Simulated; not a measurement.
**BeNi: enthalpy under pressure, worked through**

The calculation used DFT PBE, scalar-relativistic, plane waves, PAW. (420 eV cutoff, 16×16×16 k-mesh, Gaussian smearing of 0.10 eV, no spin polarisation)

Starting point, cell and atoms relaxed:

```
Be Ni
1.0
     2.61111    0.00000    0.00000
     0.00000    2.61111    0.00000
     0.00000    0.00000    2.61111
Be Ni
1 1
Direct
  0.00000 0.00000 0.00000
  0.50000 0.50000 0.50000
```

Cell and atoms were relaxed at each target pressure within the start's symmetry (Pm-3m), at zero temperature; other phases can be more stable under pressure. H = E + PV with P the target; E is the free energy at the smearing used, whose derivative the pressure is, per atom and counted from zero pressure. Spin polarisation was left out, and a magnetic state may lie lower. The mesh named is that at zero pressure; some other pressures ran on another.

```tsv
P (GPa)	V (Å³/atom)	E − E0 (meV)	H − H0 (meV)
0	8.901	0.0	0.0
1	8.853	0.1	55.4
4	8.715	2.3	219.9
12	8.399	17.9	647.0
25	7.984	65.1	1310.9
50	7.396	200.1	2508.1
90	6.755	474.8	4269.1
```

Q: Thermodynamics gives dH/dP = V along a relaxed path. Integrate V over P by the trapezoid rule and compare with the computed enthalpies.

A: With 1 eV/Å³ = 160.22 GPa, each step adds the mean volume times ΔP / 160.22:
```
P (GPa)  ∫V dP (meV) H − H0 (meV) difference (meV)
      1         55.4          55.4               0.0
      4        219.9         219.9               0.0
     12        647.2         647.0               0.2
     25       1311.8        1310.9               0.9
     50       2511.7        2508.1               3.7
     90       4278.1        4269.1               9.0
```

V(P) curves upward, so the trapezoid rule runs high; integrating a smooth curve through the same points puts that excess at about 9.1 meV at 90 GPa, against the 9.0 meV found.

Q: At 90 GPa, how much of the enthalpy change is stored energy and how much is the PV term?

A: E rises by 475 meV/atom and PV is 90 × 6.755 / 160.22 = 3794 meV/atom, so PV makes 89 % of ΔH. So between rival structures at high pressure a small difference in volume can outweigh the difference in energy: 1 % of this volume is worth 37.9 meV/atom at this pressure.

Q: What bulk modulus do the lowest pressures give?

A: From the pressures that the runs reached, -1.00 GPa (8.951 Å³) and 1.00 GPa (8.853 Å³), B = −ΔP/Δln V = 2.00 / 0.0109 = 183 GPa, a mean over that range.

Timing: 8 of the runs behind this (inputs of 2 atoms) took 7 to 16 s of wall time each (median 13 s), on 1 to 2 threads of Arm Neoverse V1 (where recorded). For example: PBE cell relaxation, 8.3 s on 2 threads. Some hosts were shared with other jobs. The program was a development build.
